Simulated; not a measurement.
RbO: levels along high-symmetry lines

```
Rb O
1.0
    -2.09340    2.98839    3.53831
     2.09340   -2.98839    3.53831
     2.09340    2.98839   -3.53831
Rb O
2 2
Direct
  0.25626 0.25626 0.00000
  0.74374 0.74374 0.00000
  0.62688 0.00000 0.62688
  0.37312 0.00000 0.37312
```

Atoms are numbered in the order listed.

The conventional cell has a = 4.187 Å, b = 5.977 Å, c = 7.077 Å, α = 90.00°, β = 90.00°, γ = 90.00°. Around Rb (atom 1) lie 6 O at 2.82 to 2.87 Å. O (atom 3) has 1 O at 1.52 Å as nearest neighbours.

The cell is the one relaxed in the Materials Project (mp-7895), not relaxed further here; entries there can be hypothetical.

Computed with DFT, r2SCAN, all-electron LAPW, scalar-relativistic.

Sampling and basis: a Γ-centred 8×8×8 k mesh, Fermi–Dirac smearing of 0.02 eV, basis error target 1 meV/atom, no spin polarisation.

Points in fractions of the reciprocal vectors of this cell: Γ (0, 0, 0), X (0.5, 0.5, -0.5), F2 (0.338, 0.662, -0.338), Σ0 (-0.338, 0.338, 0.338), Y0 (0.428, -0.428, 0.428), U0 (0.572, 0.428, -0.428). The path joins them by straight lines in the order Γ–X–F2–Σ0–Γ–Y0–U0–X–Γ; legs that retrace an earlier one aren't tabulated. Energies are in eV from the top of the valence band.

**Question.** Metal or insulator at this level of theory?

**Answer.** An insulator or semiconductor: gap 2.27 eV.

**Question.** Tabulate bands 31 to 38, counted from the lowest band of the run, along the path.

**Answer.** 
| k (1/Å) | point | band 31 | band 32 | band 33 | band 34 | band 35 | band 36 | band 37 | band 38 |
| --- | --- | --- | --- | --- | --- | --- | --- | --- | --- |
| 0.00 | Γ | -5.15 | -3.81 | -3.80 | -0.52 | 0.00 | 2.43 | 3.59 | 4.97 |
| 0.22 |  | -5.13 | -3.84 | -3.75 | -0.49 | -0.06 | 2.72 | 3.75 | 4.91 |
| 0.44 |  | -5.08 | -3.92 | -3.64 | -0.39 | -0.20 | 3.33 | 4.11 | 4.47 |
| 0.67 |  | -5.04 | -4.01 | -3.54 | -0.33 | -0.28 | 3.33 | 4.36 | 4.79 |
| 0.89 | X | -5.02 | -4.05 | -3.50 | -0.38 | -0.24 | 3.15 | 4.42 | 5.20 |
| 1.01 |  | -5.02 | -4.01 | -3.50 | -0.39 | -0.26 | 3.19 | 4.43 | 5.24 |
| 1.13 |  | -5.02 | -3.92 | -3.50 | -0.40 | -0.30 | 3.28 | 4.44 | 5.38 |
| 1.25 |  | -5.03 | -3.79 | -3.51 | -0.41 | -0.36 | 3.37 | 4.45 | 5.61 |
| 1.38 | F2 | -5.05 | -3.67 | -3.52 | -0.43 | -0.41 | 3.43 | 4.45 | 5.96 |
| 1.63 |  | -5.03 | -3.59 | -3.54 | -0.53 | -0.36 | 3.53 | 4.43 | 6.31 |
| 1.89 |  | -5.01 | -3.60 | -3.52 | -0.58 | -0.32 | 3.63 | 4.41 | 6.47 |
| 2.15 |  | -5.03 | -3.59 | -3.54 | -0.53 | -0.36 | 3.53 | 4.43 | 6.31 |
| 2.41 | Σ0 | -5.05 | -3.67 | -3.52 | -0.43 | -0.41 | 3.43 | 4.45 | 5.96 |
| 2.66 |  | -5.09 | -3.59 | -3.52 | -0.56 | -0.35 | 3.54 | 4.38 | 6.11 |
| 2.91 |  | -5.13 | -3.71 | -3.55 | -0.60 | -0.21 | 3.49 | 4.13 | 5.70 |
| 3.17 |  | -5.15 | -3.79 | -3.71 | -0.56 | -0.06 | 2.84 | 3.77 | 5.20 |
| 3.42 | Γ | -5.15 | -3.81 | -3.80 | -0.52 | 0.00 | 2.43 | 3.59 | 4.97 |
| 3.65 |  | -5.12 | -3.78 | -3.77 | -0.48 | -0.09 | 2.29 | 4.16 | 5.24 |
| 3.87 |  | -5.07 | -3.77 | -3.69 | -0.39 | -0.27 | 2.41 | 4.72 | 5.84 |
| 4.10 |  | -5.04 | -3.86 | -3.59 | -0.39 | -0.30 | 2.88 | 4.24 | 6.11 |
| 4.32 | Y0 | -5.02 | -4.01 | -3.51 | -0.39 | -0.25 | 3.15 | 4.26 | 5.37 |
| 4.61 |  | -5.04 | -3.88 | -3.59 | -0.37 | -0.32 | 3.07 | 4.38 | 5.52 |
| 4.90 |  | -5.06 | -3.81 | -3.64 | -0.36 | -0.34 | 2.92 | 5.09 | 5.41 |
| 5.19 |  | -5.04 | -3.88 | -3.59 | -0.37 | -0.32 | 3.07 | 4.38 | 5.52 |
| 5.48 | U0 | -5.02 | -4.01 | -3.51 | -0.39 | -0.25 | 3.15 | 4.26 | 5.37 |
| 5.52 |  | -5.02 | -4.02 | -3.51 | -0.39 | -0.25 | 3.15 | 4.32 | 5.30 |
| 5.56 |  | -5.02 | -4.04 | -3.50 | -0.38 | -0.24 | 3.15 | 4.37 | 5.25 |
| 5.60 |  | -5.02 | -4.04 | -3.50 | -0.38 | -0.24 | 3.15 | 4.41 | 5.21 |
| 5.63 | X | -5.02 | -4.05 | -3.50 | -0.38 | -0.24 | 3.15 | 4.42 | 5.20 |

Cost: the run behind this (4 atoms in its input) took 5.9 min of wall time on one thread (processor not recorded). Command: `dft run input.yaml --threads 1 --pin off --max-ram 3072MiB --backend cpu --events-out ev --progress --plain --runs-dir out`. The program was a development build.
